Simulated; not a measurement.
Write the native input for the program that does the following.

```
Task                  : relaxation of cell and atoms
Functional            : PBEsol
Potentials or basis   : built-in PAW
Cutoff                : 420 eV (not typed: the program's choice for these potentials)
k mesh                : 7 × 7 × 7
Occupations           : fermi-dirac, width 0.05 eV
Spin                  : no spin polarisation
Target pressure       : 10 GPa
Target pressure (GPa) : 10
```

Crystal: K.

```xyz
1
Lattice="-2.6976 2.6976 2.6976 2.6976 -2.6976 2.6976 2.6976 2.6976 -2.6976" Properties=species:S:1:pos:R:3 pbc="T T T"
K     0.0000    0.0000    0.0000
```

One way to write it, as run:

input.yaml

```yaml
crystal:
  lattice:
    - [-2.6975585167, 2.6975585167, 2.6975585167]
    - [2.6975585167, -2.6975585167, 2.6975585167]
    - [2.6975585167, 2.6975585167, -2.6975585167]
  atoms:
    - { symbol: K, position: [0.0, 0.0, 0.0] }
hamiltonian:
  xc: pbesol
  pseudopotentials: { kind: paw }
kpoints:
  mp_grid: { grid: [7, 7, 7] }
scf:
  occupations: { method: fermi_dirac, width: 0.05 }
output:
  forces: true
  stress: true
  eigenvalues: true
relax:
  f_tol: 0.01
  max_steps: 40
  cell: { stress_tol: 0.05, p_target: 10.0 }
```

Potentials or basis: built-in PAW.

The run is started by

```sh
$ dft run input.yaml --threads 2 --pin off --max-ram 5632MiB --backend cpu --events-out ev --progress --plain --runs-dir out
```

Results of the run:

```
Relaxed volume                                         : 34.54 Å³/atom
Relaxed cell                                           : a = 3.553 Å, b = 3.553 Å, c = 3.553 Å, α = 109.47°, β = 109.47°, γ = 109.47°
Space group after relaxing (to 0.05 Å)                 : Im-3m (No. 229)
Energy change on relaxing (the enthalpy is what falls) : +634.9 meV/atom
Ionic steps                                            : 9
Pressure after relaxing                                : 10.0 GPa
Band gap on the k mesh                                 : none (metal or under the smearing width)
```

Caveat: the volume moved by over 15 %; the plane-wave basis is chosen anew once the cell has moved, so the energies of steps on either side of that aren't comparable; the PAW data sets come from PBE, with cores solved anew for the run's functional, which leaves a small shift of forces and pressure.

Wall time 2.2 s on 2 threads of Intel(R) Xeon(R) 6975P-C (Granite Rapids), on a shared host, peak memory 0.37 GiB.
